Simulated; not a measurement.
Li2S with Sb replacing S: field gradients at two levels of theory

Cell: a supercell of Li2S (antifluorite type, Fm-3m) built from a Materials Project structure (computed, not necessarily an observed phase), with the ions relaxed around the defect (PBE).

Space group Fm-3m (No. 225); a = 11.3407 Å.

| site | Wyckoff | site symmetry | x | y | z |
| --- | --- | --- | --- | --- | --- |
| Li1 | 32f | .3m | 0.3749 | 0.3749 | 0.3749 |
| Li4 | 32f | .3m | 0.8711 | 0.6289 | 0.6289 |
| Sb | 4a | m-3m | 0.0000 | 0.0000 | 0.0000 |
| S18 | 24d | m.mm | 0.2500 | 0.2500 | 0.0000 |
| S24 | 4b | m-3m | 0.5000 | 0.5000 | 0.5000 |

One atom of each set is listed; the run and its k-mesh use a cell of 24 atoms with edges of 8.02, 8.02, 8.02 Å.

First run. Level of theory: DFT, PBE, plane waves and PAW, scalar-relativistic, 420 eV cutoff, Γ-centred 3×3×3 k-points, Fermi–Dirac smearing 0.01 eV, cell charge -1.

| site | V_zz (10²¹ V/m²) | η |
| --- | --- | --- |
| Li1 | 0.022 | 0.00 |
| Li4 | -0.063 | 0.00 |
| Sb | 0.00 | – |
| S18 | -2.81 | 0.20 |

Second run. The same atoms and settings, except that the functional is r2SCAN and the cutoff is 500 eV.

**Question.** Given the first result, estimate the second.

**Answer.** 

```
site    V_zz     η  change of V_zz
 Li1   0.024  0.00            0.00
 Li4  -0.067  0.00            0.00
  Sb    0.00     –            0.00
 S18   -2.85  0.20           -0.04
```

The largest change of V_zz is on S18, from -2.81 to -2.85. In per cent, |V_zz| changes by +1 on S (all sites that start above 0.5). Other sites without a gradient aren't listed.

The defect repeats with the cell of 24 atoms, so it feels its images: sites between two images don't show the values beside a lone defect, and zeros or small values of η there can come from the images' arrangement. The relaxation keeps the site symmetry m-3m of the start, so the impurity can't leave its site; a start off the site could end lower. A uniform background compensates the cell's charge. With these PAW files V_zz is typically within 2 to 3 % of all-electron values, but misses above 10 % occur on Li.
For the first run: Without spin–orbit coupling (the program notes it for Sb) the gradients can shift by some per cent, and by up to a factor of two, as the program warns.
For the second run: Without spin–orbit coupling (the program notes it for Sb) the gradients can shift by some per cent, and by up to a factor of two, as the program warns.

Time and hardware: of two timed runs behind this (inputs of 24 atoms), the shorter needed 15 s of wall time and the longer 18 s, on one thread of Intel Xeon 6975P-C (Granite Rapids). Launch command: `dft run input.yaml --threads 1 --pin off --max-ram 2560MiB --backend cpu --events-out ev --progress --plain --runs-dir out`. The hosts were shared with other jobs. The program was a development build.
